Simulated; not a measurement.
# CsO

**What was measured.** A cell as deposited of orthorhombic CsO (space group Immm), temperature not stated, from the Crystallography Open Database (1963), has axes, shortest first, 4.322, 6.430, 7.517 Å and 26.11 Å³/atom.

Computed with an electronic-structure code (plane waves, PAW, 420 eV cutoff): PBEsol, scalar-relativistic, no spin polarisation, Γ-centred 8×8×8 mesh, 0.05 eV Gaussian smearing. The datasets are the program's generated set soft_2.

```cif
data_structure
_symmetry_space_group_name_H-M 'Immm'
_symmetry_Int_Tables_number 71
_cell_length_a 4.2717
_cell_length_b 6.3647
_cell_length_c 7.4392
_cell_angle_alpha 90.000
_cell_angle_beta 90.000
_cell_angle_gamma 90.000
_cell_volume 202.26
loop_
_atom_site_label
_atom_site_type_symbol
_atom_site_symmetry_multiplicity
_atom_site_Wyckoff_symbol
_atom_site_fract_x
_atom_site_fract_y
_atom_site_fract_z
_atom_site_occupancy
Cs1 Cs 4 i 0.00000 0.00000 0.25472 1
O1 O 4 g 0.50000 0.11646 0.50000 1
```

The chain of runs began from a cell as deposited in COD, expanded in volume.

The cell above was scaled in volume, and shape and atoms were relaxed at each volume within its symmetry. Energies are counted from the cell above.

Cell and atoms are those of this level's equilibrium.

| V (Å³/atom) | ΔE (meV/atom) | P (GPa) | gap on the mesh (eV) |
| --- | --- | --- | --- |
| 24.27 | 3.4 | 1.13 | 1.81 |
| 24.78 | ? | ? | ? |
| 25.28 | 0.0 | -0.01 | 1.73 |
| 25.79 | 0.8 | -0.47 | 1.70 |
| 26.29 | 2.9 | -0.86 | 1.67 |

(1) Fill in the withheld row.

(2) What do the points give for the equilibrium volume, the bulk modulus and its pressure derivative (third-order Birch–Murnaghan)?

Answers:

(1) ΔE (meV/atom): 0.8, P (GPa): 0.52, gap on the mesh (eV): 1.77.

(2) V0 = 25.27 Å³/atom, B0 = 25 GPa, B0′ isn't fixed: the energies give 6.1, and a fit of the pressures differs by over 0.35.

B0·V0 = 24.9 GPa × 25.27 Å³ = 3.92 eV/atom sets the scale: near the minimum ΔE ≈ ½ B0 V0 x², with x = V/V0 − 1, and a pressure of 0.25 GPa squeezes the volume by about 1 %. At the ends of the curve: x = −4.0 % predicts 3.1 meV/atom and the run gives 3.4; x = +4.0 % predicts 3.2 meV/atom and the run gives 2.9. The curve is steeper than the parabola on the compressed side and flatter on the expanded side: the bulk modulus rises with pressure.

**Comparison.** The computed cell (4.272, 6.365, 7.439 Å, 25.28 Å³/atom) differs from the database's by −3.2 % in volume, about −1.1 % in length. That is a large miss for PBEsol, or the entry is off.

Kohn–Sham gaps of semilocal functionals lie under measured ones, often by a third or more. Spin–orbit coupling, which matters for such heavy elements, is left out.

Wall times with 4 atoms in the input, where recorded: PBEsol single point, 25 s; PBEsol fixed-volume relaxation (4 runs), 24 to 28 s each. They ran on 4 threads (processor not recorded). Each time covers all that its run computed. The program was a development build.
